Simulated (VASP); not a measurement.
# Mg2Ge (Fm-3m) in VASP: notebook

One crystal, Mg2Ge, is run at these levels: PBEsol; tasks: single point, relaxation of cell and atoms.

Everything below comes from runs of VASP 6.6.1. Logs are shortened: lines on timing, memory, paths and dates and some standing lists are left out, and cuts for length are marked.

## (1) The crystal as given

The structure is cubic, space group Fm-3m (No. 225). The conventional cell has a = 6.364 Å, b = 6.364 Å, c = 6.364 Å, α = 90.00°, β = 90.00°, γ = 90.00°. Mg (site symmetry -43m) has 4 Ge at 2.76 Å as nearest neighbours. Around Ge (site symmetry m-3m) lie 8 Mg at 2.76 Å.

## (2) Single point, PBEsol

Input file INCAR:

```
SYSTEM = Mg2Ge
  PREC = Accurate
  ENCUT = 520
  EDIFF = 1E-7
  ISMEAR = 0
  SIGMA = 0.01
  LREAL = .False.
  LASPH = .True.
  NELM = 80
  ALGO = Fast
  ISIF = 2
  LWAVE = .False.
  LCHARG = .False.
  GGA = PS
  NBANDS = 16
```

Input file KPOINTS:

```
regular mesh
0
Gamma
  10 10 10
  0 0 0
```

Input file POSCAR:

```
Mg2Ge
1.0
    0.0000000000      3.1821803056      3.1821803056
    3.1821803056      0.0000000000      3.1821803056
    3.1821803056      3.1821803056      0.0000000000
Mg Ge
2 1
Direct
    0.2500000000      0.2500000000      0.2500000000
    0.7500000000      0.7500000000      0.7500000000
    0.0000000000      0.0000000000      0.0000000000
```

Potentials or basis: VASP PAW PBE potentials, release 64 (Mg, Ge_d).

Launch:

```
> cat potpaw_PBE.64/Mg/POTCAR potpaw_PBE.64/Ge_d/POTCAR > POTCAR
> mpirun -np 1 vasp_std > vasp.out
```

OUTCAR:

```text
SYSTEM = Mg2Ge
   PREC = Accurate
   ENCUT = 520
   EDIFF = 1E-7
   ISMEAR = 0
   LREAL = .False.
   LASPH = .True.
   NELM = 80
   ISIF = 2
   GGA = PS

 ion  position               nearest neighbor table
   1  0.250  0.250  0.250-   3 2.76   3 2.76   3 2.76   3 2.76   2 3.18   2 3.18   2 3.18   2 3.18
                             2 3.18   2 3.18
   2  0.750  0.750  0.750-   3 2.76   3 2.76   3 2.76   3 2.76   1 3.18   1 3.18   1 3.18   1 3.18
                             1 3.18   1 3.18
   3  0.000  0.000  0.000-   2 2.76   2 2.76   2 2.76   1 2.76   2 2.76   1 2.76   1 2.76   1 2.76

  LATTYP: Found a face centered cubic cell.
 ALAT       =     6.3643606112

  Lattice vectors:

 A1 = (   0.0000000000,   3.1821803056,   3.1821803056)
 A2 = (   3.1821803056,   0.0000000000,   3.1821803056)
 A3 = (   3.1821803056,   3.1821803056,   0.0000000000)

Analysis of symmetry for initial positions (statically):
=====================================================================
 Subroutine PRICEL returns:
 Original cell was already a primitive cell.

 Routine SETGRP: Setting up the symmetry group for a
 face centered cubic supercell.

 Subroutine GETGRP returns: Found 48 space group operations
 (whereof 48 operations were pure point group operations)
 out of a pool of 48 trial point group operations.

The static configuration has the point symmetry O_h .

Analysis of symmetry for dynamics (positions and initial velocities):
=====================================================================
 Subroutine PRICEL returns:
 Original cell was already a primitive cell.

 Routine SETGRP: Setting up the symmetry group for a
 face centered cubic supercell.

 Subroutine GETGRP returns: Found 48 space group operations
 (whereof 48 operations were pure point group operations)
 out of a pool of 48 trial point group operations.

The dynamic configuration has the point symmetry O_h .

 Subroutine INISYM returns: Found 48 space group operations
 (whereof 48 operations are pure point group operations),
 and found     1 'primitive' translations

----------------------------------------------------------------------------------------

                                     Primitive cell

  volume of cell :      64.4472

  direct lattice vectors                    reciprocal lattice vectors
     0.000000000  3.182180306  3.182180306    -0.157124975  0.157124975  0.157124975
     3.182180306  0.000000000  3.182180306     0.157124975 -0.157124975  0.157124975
     3.182180306  3.182180306  0.000000000     0.157124975  0.157124975 -0.157124975

  length of vectors
     4.500282546  4.500282546  4.500282546     0.272148439  0.272148439  0.272148439

  position of ions in fractional coordinates (direct lattice)
     0.250000000  0.250000000  0.250000000
     0.750000000  0.750000000  0.750000000
     0.000000000  0.000000000  0.000000000

  ion indices of the primitive-cell ions
   primitive index   ion index
                 1           1
                 2           2
                 3           3

----------------------------------------------------------------------------------------

 KPOINTS: regular mesh

Automatic generation of k-mesh.
 Grid dimensions read from file:
 generate k-points for:   10   10   10

 Generating k-lattice:

  Cartesian coordinates                     Fractional coordinates (reciprocal lattice)
    -0.015712497  0.015712497  0.015712497     0.100000000  0.000000000  0.000000000
     0.015712497 -0.015712497  0.015712497     0.000000000  0.100000000  0.000000000
     0.015712497  0.015712497 -0.015712497     0.000000000  0.000000000  0.100000000

  Length of vectors
     0.027214844  0.027214844  0.027214844

  Shift w.r.t. Gamma in fractional coordinates (k-lattice)
     0.000000000  0.000000000  0.000000000

 Subroutine IBZKPT returns following result:
 ===========================================

 Found     47 irreducible k-points:

 Following reciprocal coordinates:
            Coordinates               Weight
  0.000000  0.000000  0.000000      1.000000
  0.100000  0.000000  0.000000      8.000000
  0.200000  0.000000  0.000000      8.000000
  0.300000  0.000000  0.000000      8.000000
  0.400000  0.000000  0.000000      8.000000
  0.500000  0.000000  0.000000      4.000000
[... 16 lines left out ...]
  0.300000  0.300000  0.000000      6.000000
  0.400000  0.300000  0.000000     24.000000
 [... further k-points ...]
   k-points           NKPTS =     47   k-points in BZ     NKDIM =     47   number of bands    NBANDS=     16
   number of dos      NEDOS =    301   number of ions     NIONS =      3
   total plane-waves  NPLWV =  46656
   dimension x,y,z NGX =    36 NGY =   36 NGZ =   36
   dimension x,y,z NGXF=    72 NGYF=   72 NGZF=   72
   ions per type =               2   1
   NGX,Y,Z   is equivalent  to a cutoff of  13.30, 13.30, 13.30 a.u.
   NGXF,Y,Z  is equivalent  to a cutoff of  26.60, 26.60, 26.60 a.u.
 SYSTEM =  Mg2Ge
   PREC   = accura    normal or accurate (medium, high low for compatibility)
   ISTART =      0    job   : 0-new  1-cont  2-samecut
   ICHARG =      2    charge: 1-file 2-atom 10-const
   ISPIN  =      1    spin polarized calculation?
   LNONCOLLINEAR =      F non collinear calculations
   LSORBIT =      F    spin-orbit coupling
   LASPH  =      T    aspherical Exc in radial PAW
   ENCUT  =  520.0 eV  38.22 Ry    6.18 a.u.   8.37  8.37  8.37*2*pi/ulx,y,z
   NELM   =     80;   NELMIN=  2; NELMDL= -5     # of ELM steps
   EDIFF  = 0.1E-06   stopping-criterion for ELM
   LREAL  =      F    real-space projection
   EDIFFG = 0.1E-05   stopping-criterion for IOM
   NSW    =      0    number of steps for IOM
   IBRION =     -1    ionic relax: 0-MD 1-quasi-New 2-CG
   NFREE  =      0    steps in history (QN), initial steepest desc. (CG)
   ISIF   =      2    stress and relaxation
   ISYM   =      2    0-nonsym 1-usesym 2-fastsym
   POTIM  = 0.5000    time-step for ionic-motion
   TEBEG  =    0.0;   TEEND  =   0.0 temperature during run
   PSTRESS=    0.0 pullay stress
   NELECT =      18.0000    total number of electrons
   NUPDOWN=      -1.0000    fix difference up-down
   EMIN   =  10.00;   EMAX   =-10.00  energy-range for DOS
   EFERMI =   0.00;   METHOD = LEGACY
   ISMEAR =     0;   SIGMA  =   0.01  broadening in eV -4-tet -1-fermi 0-gaus
   EFERMI_NEDOS =   21; number of points for ismear=-14 and -15
   IALGO  =     68    algorithm
   IMIX   =      4    mixing-type and parameters
     AMIX     =   0.40;   BMIX     =  1.00
     AMIX_MAG =   1.60;   BMIX_MAG =  1.00
  volume/ion in A,a.u.               =      21.48       144.97
  Fermi-wavevector in a.u.,A,eV,Ry     =   1.070116  2.022226 15.580690  1.145148
  Thomas-Fermi vector in A             =   2.205816
   LORBIT       =      0    0 simple, 1 ext, 2 COOP (PROOUT), +10 PAW based schemes
   GGA     = PS    functional components
   LHFCALC =     F    Hartree Fock is set to
   AEXX    =    0.0000 exact exchange contribution
   IVDW    =     0    specifies the selected vdW correction
   LEPSILON=     F    determine dielectric tensor
   LRPA    =     F    only Hartree local field effects (RPA)
 non-spin polarized calculation
 RMM-DIIS sequential band-by-band and
 Gauss-broadening in eV      SIGMA  =   0.01
  energy-cutoff  :      520.00
  volume of cell :       64.45
 maximum number of plane-waves:      1807
 NGX is ok and might be reduce to    36
   NGX = 17   NGY = 17   NGZ = 17

 number of electron      18.0000006 magnetization

 Free energy of the ion-electron system (eV)
  ---------------------------------------------------
  ext. energy  EPLUGINS =         0.00000000
  ---------------------------------------------------
  free energy    TOTEN  =        -9.24528021 eV

  energy without entropy =       -9.24528021  energy(sigma->0) =       -9.24528021

 E-fermi :   3.5336     XC(G=0):  -9.2187

 val. band max:        3.4932640044   @ k =   0.0000   0.0000   0.0000
 cond. band min:       3.5746667686   @ k =   0.5000   0.5000   0.0000
 fundamental gap:      0.0814027641
 Fermi energy:         3.5335688583

 k-point     1 :       0.0000    0.0000    0.0000
  band No.  band energies     occupation
      1     -20.1419      2.00000
      2     -20.1419      2.00000
      3     -20.1419      2.00000
      4     -20.1231      2.00000
      5     -20.1231      2.00000
      6      -6.2999      2.00000
[... 8 lines left out ...]
     15       9.6199      0.00000
     16       9.7502      0.00000

 k-point     2 :       0.1000    0.0000    0.0000
  band No.  band energies     occupation
      1     -20.1419      2.00000
      2     -20.1418      2.00000
      3     -20.1418      2.00000
      4     -20.1230      2.00000
      5     -20.1230      2.00000
      6      -6.2159      2.00000
[... 8 lines left out ...]
     15       8.9736      0.00000
     16      10.0816      0.00000

 k-point     3 :       0.2000    0.0000    0.0000
  band No.  band energies     occupation
      1     -20.1418      2.00000
      2     -20.1415      2.00000
      3     -20.1415      2.00000
      4     -20.1230      2.00000
      5     -20.1230      2.00000
      6      -5.9738      2.00000
[... 8 lines left out ...]
     15       8.5921      0.00000
     16       9.5998      0.00000

 k-point     4 :       0.3000    0.0000    0.0000
  band No.  band energies     occupation
      1     -20.1417      2.00000
      2     -20.1411      2.00000
      3     -20.1411      2.00000
      4     -20.1229      2.00000
      5     -20.1229      2.00000
      6      -5.6123      2.00000
[... 8 lines left out ...]
     15       9.1880      0.00000
     16       9.5928      0.00000
[... 324 lines left out ...]
 k-point    22 :      -0.2000    0.2000    0.0000
  band No.  band energies     occupation
      1     -20.1416      2.00000
      2     -20.1410      2.00000
      3     -20.1410      2.00000
      4     -20.1230      2.00000
      5     -20.1228      2.00000
      6      -5.4893      2.00000
[... 8 lines left out ...]
     15      11.4812      0.00000
     16      11.4998      0.00000

 k-point    23 :       0.3000    0.3000    0.0000
  band No.  band energies     occupation
      1     -20.1427      2.00000
      2     -20.1403      2.00000
      3     -20.1403      2.00000
      4     -20.1236      2.00000
      5     -20.1223      2.00000
      6      -5.3751      2.00000
[... 8 lines left out ...]
     15      10.8493      0.00000
     16      12.7991      0.00000

 k-point    24 :       0.4000    0.3000    0.0000
  band No.  band energies     occupation
      1     -20.1427      2.00000
      2     -20.1401      2.00000
      3     -20.1400      2.00000
      4     -20.1236      2.00000
      5     -20.1222      2.00000
      6      -5.0745      2.00000
[... 8 lines left out ...]
     15      11.6604      0.00000
     16      12.8334      0.00000

 [... further k-points ...]

------------------------ aborting loop because EDIFF is reached ----------------------------------------

  FORCE on cell =-STRESS in cart. coord.  units (eV):
  Direction    XX          YY          ZZ          XY          YZ          ZX
  --------------------------------------------------------------------------------------
  -------------------------------------------------------------------------------------
  Total       -0.0394351     -0.0394351     -0.0394351     -0.0000000      0.0000000     -0.0000000
  in kB       -0.9803683     -0.9803683     -0.9803683     -0.0000000      0.0000000     -0.0000000
  external PRESSURE =      -0.9803683 kB  Pullay stress =       0.0000000 kB

 VOLUME and BASIS-vectors are now :
 -----------------------------------------------------------------------------
  energy-cutoff  :      520.00
  volume of cell :       64.45
      direct lattice vectors                 reciprocal lattice vectors
     0.000000000  3.182180306  3.182180306    -0.157124975  0.157124975  0.157124975
     3.182180306  0.000000000  3.182180306     0.157124975 -0.157124975  0.157124975
     3.182180306  3.182180306  0.000000000     0.157124975  0.157124975 -0.157124975

 POSITION                                       TOTAL-FORCE (eV/Angst)
 -----------------------------------------------------------------------------------
      1.59109      1.59109      1.59109         0.000000      0.000000      0.000000
      4.77327      4.77327      4.77327        -0.000000     -0.000000     -0.000000
      0.00000      0.00000      0.00000        -0.000000      0.000000      0.000000
 -----------------------------------------------------------------------------------
    total drift:                               -0.000000      0.000000      0.000000

  FREE ENERGIE OF THE ION-ELECTRON SYSTEM (eV)
  ---------------------------------------------------
  free  energy   TOTEN  =        -9.2452802136 eV

  energy  without entropy=       -9.2452802136  energy(sigma->0) =       -9.24528021
```

Run time: 38 s. Hardware: 1 thread of Intel Xeon Platinum 8488C (Sapphire Rapids), shared host; peak memory 0.23 GiB.

What came out:

```yaml
Free_energy: -9.2453 eV
Pressure: -0.1 GPa
Band_gap_on_the_k_mesh: 0.08 eV, indirect (least direct gap 1.04 eV)
```

Levels at points of the mesh, in eV from the valence-band top:
```tsv
k point	band 5	band 6	band 7	band 8	band 9	band 10	band 11	band 12	band 13	band 14
(0.00, 0.00, 0.00)	-23.62	-9.79	0.00	0.00	0.00	1.04	2.84	2.84	2.84	6.13
(0.50, 0.00, 0.00)	-23.62	-8.55	-4.88	-0.74	-0.74	1.04	2.76	2.76	4.79	8.08
(0.50, 0.50, 0.00)	-23.62	-8.08	-4.55	-2.02	-2.02	0.08	0.58	7.92	7.92	8.88
```

Caveat: the PAW data sets were made with another functional, which shifts forces and pressure a little. A hybrid or GW would open this gap; PBEsol tends to underestimate it.

## (3) Relaxation of cell and atoms, PBEsol

This run uses another cell than the first one, of 21.62 Å³/atom, 1.006 times its volume.

Input file INCAR:

```
PREC     = Accurate       # precision mode
ENCUT    = 600            # plane-wave cutoff, eV
EDIFF    = 1E-6           # SCF threshold, eV
ISMEAR   = 0              # smearing method
SIGMA    = 0.01           # smearing width, eV
LREAL    = F              # projectors in reciprocal space
LASPH    = T              # aspherical terms in the spheres
NELM     = 60             # most SCF steps
ALGO     = Normal         # electronic algorithm
ISIF     = 3              # what is computed and relaxed
LWAVE    = F              # write WAVECAR
LCHARG   = F              # write CHGCAR
GGA      = PS             # functional
IBRION   = 2              # ionic algorithm
NSW      = 100            # ionic steps
EDIFFG   = -0.005         # ionic threshold
```

Input file KPOINTS:

```
Automatic mesh
0
Gamma
  10 10 10
```

Input file POSCAR:

```
Mg2Ge
1.0
    0.0000000000      3.1890000000      3.1890000000
    3.1890000000      0.0000000000      3.1890000000
    3.1890000000      3.1890000000      0.0000000000
Mg Ge
2 1
Direct
    0.2500000000      0.2500000000      0.2500000000
    0.7500000000      0.7500000000      0.7500000000
    0.0000000000      0.0000000000      0.0000000000
```

Potentials or basis: VASP PAW PBE potentials, release 64 (Mg, Ge_d).

Launch:

```
> cat potpaw_PBE.64/Mg/POTCAR potpaw_PBE.64/Ge_d/POTCAR > POTCAR
> mpirun -np 1 vasp_std > vasp.out
```

It took 37 s on 1 thread of Intel Xeon Platinum 8488C (Sapphire Rapids), shared host; peak memory 0.24 GiB.

The run converged. Its results:

* Free energy: -9.2457 eV
* Relaxed volume: 21.45 Å³/atom
* Relaxed cell: a = 4.498 Å, b = 4.498 Å, c = 4.498 Å, α = 60.00°, β = 60.00°, γ = 60.00°
* Space group after relaxing (to 0.05 Å): Fm-3m (No. 225)
* Energy gained by relaxing: 0.2 meV/atom
* Ionic steps: 2
* Pressure after relaxing: 0.0 GPa
* Band gap on the k mesh: 0.08 eV, indirect (least direct gap 1.05 eV)

Step by step:
```
step  energy change (eV)  largest force (eV/Å)  pressure (GPa)  volume (Å³)
   1              0.0000                0.0000           -0.42        64.86
   2             -0.0007                0.0000           -0.03        64.34
```

Final structure:
```cif
data_structure
_symmetry_space_group_name_H-M 'P 1'
_symmetry_Int_Tables_number 1
_cell_length_a 4.4977
_cell_length_b 4.4977
_cell_length_c 4.4977
_cell_angle_alpha 60.000
_cell_angle_beta 60.000
_cell_angle_gamma 60.000
_cell_volume 64.34
loop_
_atom_site_label
_atom_site_type_symbol
_atom_site_fract_x
_atom_site_fract_y
_atom_site_fract_z
_atom_site_occupancy
Mg1 Mg 0.25000 0.25000 0.25000 1
Mg2 Mg 0.75000 0.75000 0.75000 1
Ge1 Ge 0.00000 0.00000 0.00000 1
```

Levels at points of the mesh, in eV from the valence-band top:
```tsv
k point	band 6	band 7	band 8	band 9	band 10	band 11	band 12	band 13
(0.00, 0.00, 0.00)	-9.80	0.00	0.00	0.00	1.05	2.85	2.85	2.85
(0.50, 0.00, 0.00)	-8.55	-4.89	-0.74	-0.74	1.05	2.76	2.76	4.79
(0.50, 0.50, 0.00)	-8.09	-4.55	-2.03	-2.03	0.08	0.59	7.93	7.93
```

Caveat: the PAW data sets were made with another functional, which shifts forces and pressure a little. A k mesh can miss the band edges.

(Part 1 of 2 ends here.)
